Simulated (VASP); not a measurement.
**CeZn2Ni in VASP: convergence with ENCUT**

Crystal: CeZn2Ni.

```
Ce Zn Ni
1.0
     3.86439    0.00000    0.00000
     0.00000    3.86439    0.00000
     0.00000    0.00000    4.91927
Ce Zn Ni
1 2 1
Direct
  0.99492 0.99578 0.00438
  0.00225 0.50130 0.49902
  0.50742 0.99659 0.50069
  0.50356 0.49971 0.99872
```

The cell comes from a database or a generator and needn't be the stable form of this composition.

The cell isn't the ideal one: atoms moved at random, drawn with an rms of 0.02 Å.

| Quantity | Value |
| --- | --- |
| Program | VASP 6.6.1 |
| Task | single point |
| Functional | PBE |
| Potentials or basis | VASP PAW PBE potentials, release 64 (Ce, Zn, Ni) |
| Cutoff | 200 eV |
| k mesh | 5 × 5 × 5 |
| Occupations | methfessel-paxton, width 0.1 eV |
| Spin | collinear spin, ferromagnetic start |
| Starting moments | [1.0, 0.0, 0.0, 1.0] μB |

These are the settings of the first run; the series varies ENCUT, with any setting tied to it.

Hardware: 1 thread of Intel(R) Xeon(R) Platinum 8488C (Sapphire Rapids), with other jobs on the host.

| ENCUT | energy less the tightest run, at zero smearing (meV/atom) | largest force (eV/Å) | largest site moment (μB) | SCF cycles | CPU time (s) | peak memory (GiB) |
| --- | --- | --- | --- | --- | --- | --- |
| 200 eV | 377.67 | 0.233 | 0.39 | 23 | 100 | 0.19 |
| 250 eV | 11.07 | 0.277 | 0.35 | 29 | 170 | 0.21 |
| 300 eV | -5.43 | 0.275 | 0.35 | 31 | 360 | 0.26 |
| 350 eV | -3.90 | 0.277 | 0.34 | 34 | 360 | 0.28 |
| 400 eV | -2.07 | 0.276 | 0.35 | 31 | 490 | 0.32 |
| 450 eV | -1.02 | 0.276 | 0.35 | 32 | 610 | 0.36 |
| 500 eV | -0.95 | 0.276 | 0.35 | 32 | 550 | 0.39 |
| 600 eV | -1.06 | 0.276 | 0.35 | 33 | 850 | 0.48 |
| 800 eV | 0.00 | 0.276 | 0.35 | 33 | 1400 | 0.67 |

Against the tightest run, the largest force stays within 0.005 eV/Å from 250 eV on; the largest site moment stays within 0.02 μB from 250 eV on. Not settled before the last step: the energy (to 1 meV/atom). The tightest run that finished is the yardstick and may itself not be fully converged.

Caveat, for the tightest run too: the magnetic or orbital state may not be the lowest. The state reached can hang on the start; a lower one may exist.
